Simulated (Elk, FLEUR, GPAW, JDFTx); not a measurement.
# Rh: energy against volume and a worked fit

```
CELL_PARAMETERS angstrom
0.00000 1.89785 1.89785
1.89785 0.00000 1.89785
1.89785 1.89785 0.00000
ATOMIC_POSITIONS crystal
Rh 0.00000 0.00000 0.00000
```

The cell was scaled at fixed shape and fractions and run with GPAW, PAW data sets generated for this functional, cutoff 600 eV; PBEsol, k mesh 12 × 12 × 12 on the cell of 1 atom, fermi-dirac occupations of 0.05 eV, no spin polarisation, no spin-orbit coupling. Energies are those that the program minimises, any entropy of the smearing included. For a metal such a mesh isn't converged to the digits shown.

```csv
V (Å³/atom),energy over the lowest row (meV/atom)
12.8512,42.20
13.1246,16.18
13.3981,2.64
13.6715,0.00
13.9449,?
14.2183,22.66
14.4918,45.79
```

Fit the third-order Birch-Murnaghan form, give V0, B0 and B′, and predict the energy left open.

With y = (V0/V)^(2/3), E = E0 + (9 V0 B0/16) [(y - 1)³ B′ + (y - 1)² (6 - 4y)]. Least squares through the rows shown give V0 = 13.6039 Å³/atom, E0 = -0.29 meV, B0 = 290.5 GPa (1 eV/Å³ = 160.218 GPa) and B′ = 5.23, with a largest miss of 0.02 meV. At V = 13.9449 the form with these constants gives 7.07 meV; the run gave 7.05 meV an atom. Other set-ups at this level, from all their volumes (Å³/atom, GPa): Elk, all-electron APW+lo, large basis: V0 13.494, B0 296.6; FLEUR, all-electron, FLAPW: V0 13.495, B0 296.3; JDFTx, PseudoDojo-SR-PBEsol-0.4.1-standard: V0 13.521, B0 296.2; JDFTx, PseudoDojo-SR-PBEsol-0.4.1-standard with smoothed tails: V0 13.517, B0 296.6. Measured modulus: 264 GPa (pmc:11535440, doi:10.1038/s41598-024-78006-0), so the fit lies +10.0 % from it. The runs are for a static lattice.

Wall time of the runs, where recorded: PBEsol equation of state in GPAW, 55 s on one thread. They ran on Arm Neoverse V2. Each time covers all that its run computed. The hosts were shared with other jobs.
